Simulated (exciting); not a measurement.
Crystal: GeSe.

```
CELL_PARAMETERS angstrom
0.00000 2.80845 2.80845
2.80845 0.00000 2.80845
2.80845 2.80845 0.00000
ATOMIC_POSITIONS crystal
Se 0.50000 0.50000 0.50000
Ge 0.00000 0.00000 0.00000
```

Measurements of this composition are mostly on another form, of space group No. 62.

Base run:

| Item | Value |
| --- | --- |
| Program | exciting sodium |
| Functional | RPBE |
| Potentials or basis | all-electron LAPW+lo, shipped species files, valence relativity iora* |
| rgkmax | 9 |
| k mesh | 8 × 8 × 8 |
| Occupations | gaussian, width 0.02 eV |
| Spin | no spin polarisation |

Its results: band gap on the k mesh 0.12 eV, direct.

Question: The run is repeated on the same cell with these changes: functional from RPBE to PBEsol. What comes out?

Answer: Band gap on the k mesh 0.20 eV, direct.

A k mesh can miss the band edges.

Wall-clock times with 2 atoms in the input: PBEsol single point, 2.4 min; RPBE single point, 2.5 min. They ran on one thread of Arm Neoverse V1. This isn't a like-for-like benchmark. The hosts were shared with other jobs, which can slow a run.
